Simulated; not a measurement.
## Ba4Zr3S10 — coordination and Zr-91 quadrupole coupling

Cell: a computed structure from the Materials Project (it need not be an observed phase), atoms as given.

Space group I4/mmm (No. 139); a = 5.0489, c = 35.9262 Å.

```
site  Wyckoff  site symmetry       x       y       z
 Ba1       4e            4mm  0.0000  0.0000  0.4326
 Ba3       4e            4mm  0.0000  0.0000  0.3003
 Zr5       2a          4/mmm  0.0000  0.0000  0.0000
 Zr6       4e            4mm  0.0000  0.0000  0.8568
  S8       8g           2mm.  0.5000  0.0000  0.3606
 S12       4c           mmm.  0.0000  0.5000  0.0000
 S14       4e            4mm  0.0000  0.0000  0.2131
 S15       4e            4mm  0.0000  0.0000  0.9295
```

One atom of each set is listed; the run and its k-mesh use a cell of 17 atoms with edges of 18.31, 18.31, 18.31 Å.

The numbers come from a DFT calculation (r2SCAN, plane waves and PAW, scalar-relativistic, 500 eV cutoff, Γ-centred 8×8×8 k-points, Fermi–Dirac smearing 0.02 eV).

Q(Zr-91) = -176.0 mb.

Problem. Order the Zr environments from the weakest to the strongest quadrupole coupling.
A. Zr6: 6 S at 2.51–2.61 Å
B. Zr5: 6 S at 2.52–2.53 Å

Solution. B (4.16 MHz, η = 0.00), A (6.42 MHz, η = 0.00).

An axis of threefold or higher order runs through Zr5 and Zr6, so V_zz lies along it and η is zero.

Without spin–orbit coupling (the program notes it for Zr) the gradients can shift by some per cent, and by up to a factor of two, as the program warns. With a gap of 0.8 eV on this mesh, small gradients can still move by 0.1 × 10²¹ V/m² or more as the k-mesh gets denser.

Time and hardware: the run behind this (17 atoms in its input) took 3 min of wall time on one thread of Intel Xeon Gold 6455B (Sapphire Rapids). Launch command: `dft run input.yaml --threads 1 --pin off --max-ram 3072MiB --backend cpu --events-out ev --progress --plain --runs-dir out`. The host was shared, so the time is rough. The program was a development build.
